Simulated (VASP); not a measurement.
## NaCN under changes of volume

One of the cells (16.925 Å³/atom); the others are scaled copies at fixed shape and fractional positions:

```
Na N C
1.0
     3.67847    0.00000    0.00000
     0.00000    5.60626    0.00000
     0.00000    0.00000    4.92422
Na N C
2 2 2
Direct
  0.50000 0.50000 0.72742
  0.00000 0.00000 0.27258
  0.00000 0.50000 0.37540
  0.50000 0.00000 0.62460
  0.50000 0.00000 0.86575
  0.00000 0.50000 0.13425
```

The cell comes from a database or a generator and needn't be the stable form of this composition.

| Property | Result |
| --- | --- |
| Program | VASP 6.6.1 |
| Functional | PBE |
| Potentials or basis | VASP PAW PBE potentials, release 64 (Na_pv, N, C) |
| Cutoff | 520 eV |
| k mesh | 7 × 5 × 6 |
| Occupations | fermi-dirac, width 0.05 eV |
| Spin | no spin polarisation |

```tsv
volume (Å³/atom)	energy over the lowest point (meV/atom)	pressure (GPa)	gap on the mesh (eV)	largest force (eV/Å)
15.597	?	?	?	?
15.929	5.23	3.1	5.18	1.699
16.261	0.31	1.5	5.15	0.817
16.925	0.00	-1.4	5.09	0.794
17.257	4.02	-2.6	5.06	1.508
17.589	10.48	-3.7	5.03	2.177
```

Task: What does the run at 15.597 Å³/atom give?

Result: Energy over the lowest point 13.76 meV/atom; pressure 4.9 GPa; gap on the mesh 5.22 eV; largest force 2.642 eV/Å.

Worked out: A Birch-Murnaghan fit of order 3 (a polynomial in V^(-2/3)) to the other rows has its minimum at 16.60 Å³/atom with B0 = V·E''(V) = 71 GPa and B' = 3.9 at fixed shape and positions, which overstates the stiffness. It gives 13.77 meV/atom at 15.597 Å³/atom, against the run's 13.76, and -dE/dV = 5.1 GPa, against 4.9. A straight line through the other rows of the gap, of slope -1.51 eV per unit of ln V, extrapolates to 5.21 eV, against the run's 5.22.

Energies are extrapolated to zero smearing.

Caveats: the standard files for N, O and F lose accuracy on very short bonds; an odd mesh through Γ misses points on the zone boundary, where band edges often lie; forces of over 1 eV/Å show positions far from the minimum, so gaps and moduli don't describe the material at rest (some runs).

Run times: 6 timed runs behind this (PBE equation of state; inputs of 6 atoms) needed 70 s to 1.9 min of wall time each (median 92 s), on one MPI rank of Intel Xeon Platinum 8559C (Emerald Rapids). Launch command: `mpirun -np 1 vasp_std > vasp.out`. The hosts were shared, so the times are rough.
